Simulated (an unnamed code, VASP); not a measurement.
**EuS in VASP and in the unnamed code**

```
Eu S
1.0
     0.00000    2.94123    2.94123
     2.94123    0.00000    2.94123
     2.94123    2.94123    0.00000
Eu S
1 1
Direct
  0.00000 0.00000 0.00000
  0.50000 0.50000 0.50000
```

The cell is a database's computed one.

Alike in both runs: task single point; functional PBE; k mesh 6 × 6 × 6; occupations gaussian, width 0.1 eV; collinear spin.

```csv
,VASP,unnamed code
version,VASP 6.6.1,unnamed code
potentials or method,"VASP PAW PBE potentials, release 64 (Eu, S)","scalar-relativistic, plane waves, PAW"
plane-wave cutoff (eV),520,420
valence electrons in the cell,23,23
```

|  | VASP | unnamed code | unnamed code less VASP |
| --- | --- | --- | --- |
| gap on the k mesh at the Fermi level (eV) | none | none | - |
| pressure (GPa) | -1.3 | -0.9 | +0.46 |
| net moment per atom (μB) | 3.49 | 3.49 | +0.001 |
| size of the moment on the site where the two differ most (μB) | 6.58 | 6.73 | +0.159 |

Site moments also hang on the region over which each program counts them. A gap of «none» marks a metal or a gap that the smearing closes.

Caveats: spin-orbit coupling is left out, which moves the levels of the heavy elements; a cell with one magnetic atom can't hold antiferromagnetic order, which such compounds often take; without U or exact exchange the f levels are misplaced, which can close gaps and shift moments and volumes. The state reached can hang on the start; a lower one may exist. With open d or f shells a metallic result of PBE can be an artefact of self-interaction; +U or a hybrid may open a gap.
